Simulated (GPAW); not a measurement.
The system is CsCdF3.

```
Cs Cd F
1.0
     4.48681    0.00000    0.00000
     0.00000    4.48681    0.00000
     0.00000    0.00000    4.48681
Cs Cd F
1 1 3
Direct
  0.00000 0.00000 0.00000
  0.50000 0.50000 0.50000
  0.50000 0.50000 0.00000
  0.50000 0.00000 0.50000
  0.00000 0.50000 0.50000
```

The cell is a database's computed one.

Base run:

* Program: GPAW 26.7.0
* Functional: LDA
* Potentials or basis: PAW data sets generated in the run's folder for this functional
* Cutoff: 800 eV
* Basis: pw
* k mesh: 5 × 5 × 5
* Occupations: fermi-dirac, width 0.05 eV
* Spin: no spin polarisation

Its results: band gap on the k mesh 3.21 eV, indirect (least direct gap 4.16 eV); pressure -5.7 GPa.

Q: The run is repeated on the same cell with these changes: functional from LDA to PBE. What comes out?

A: Band gap on the k mesh 3.52 eV, indirect (least direct gap 4.47 eV); pressure 1.5 GPa.

PBE binds less tightly than LDA, so the same cell stands under more pressure.

Caveats: spin-orbit coupling is left out, which moves the levels of the heavy elements; the mesh misses the band edges, which the band path finds closer together.

Wall-clock times with 5 atoms in the input: LDA band structure, 3.2 min; PBE band structure, 3.2 min. They ran on one thread of Arm Neoverse V2. The times give a sense of scale, and aren't a controlled comparison. The hosts were shared with other jobs, which can slow a run.
